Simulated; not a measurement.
# NaRhO2: do energies and stresses tell the same story?

These are results of DFT r2SCAN, scalar-relativistic, plane waves, PAW, not measurements.

Plane waves to 500 eV, a k mesh through Γ of 12×12×12 on the computed 4-atom cell and Gaussian smearing (0.02 eV); no spin polarisation.

Relaxed cell: R-3m, a = 3.116 Å, b = 3.116 Å, c = 15.321 Å, α = 90.00°, β = 90.00°, γ = 120.00°, 4 atoms in the primitive cell. Whether it is the stable form of this composition wasn't checked.

Energies at zero smearing and pressures from the stress tensor, at volumes with shape and atoms relaxed:
```json
{"V (Å³/atom)": "10.093", "E − E(first) (meV/atom)": "0.00", "P (GPa)": "9.22"}
{"V (Å³/atom)": "10.415", "E − E(first) (meV/atom)": "-13.34", "P (GPa)": "4.23"}
{"V (Å³/atom)": "10.737", "E − E(first) (meV/atom)": "-17.45", "P (GPa)": "0.00"}
{"V (Å³/atom)": "11.060", "E − E(first) (meV/atom)": "-13.75", "P (GPa)": "-3.56"}
{"V (Å³/atom)": "11.382", "E − E(first) (meV/atom)": "-3.44", "P (GPa)": "-6.58"}
```

Problem. Check P = −dE/dV between neighbouring volumes, and get the bulk modulus from the pressures alone.

Solution. With 1 eV/Å³ = 160.2 GPa:
```json
{"middle V (Å³/atom)": "10.254", "−ΔE/ΔV (GPa)": "6.636", "mean P (GPa)": "6.729"}
{"middle V (Å³/atom)": "10.576", "−ΔE/ΔV (GPa)": "2.044", "mean P (GPa)": "2.115"}
{"middle V (Å³/atom)": "10.898", "−ΔE/ΔV (GPa)": "-1.841", "mean P (GPa)": "-1.782"}
{"middle V (Å³/atom)": "11.221", "−ΔE/ΔV (GPa)": "-5.126", "mean P (GPa)": "-5.071"}
```

The two differ by 0.09 GPa at most. The mean of two end pressures misses the average over a step by about ΔV² P″/12, up to 0.07 GPa here; with that taken off 0.03 GPa remains, from the finite cutoff, the mesh or the relaxation's tolerance. Around V = 10.737 Å³/atom, the two neighbours give B = −V ΔP/ΔV = 10.737 × 7.79 / 0.644 = 129.9 GPa, against B0 = 129.2 GPa from the Birch–Murnaghan fit of the energies.

A ferromagnetic start lost its moments in a first run, so spin was left out; other magnetic orders weren't tried.

Cost: 6 runs of about 9.7 core-minutes in all, on Intel Xeon Platinum 8259CL (Skylake/Cascade Lake) (shared hosts).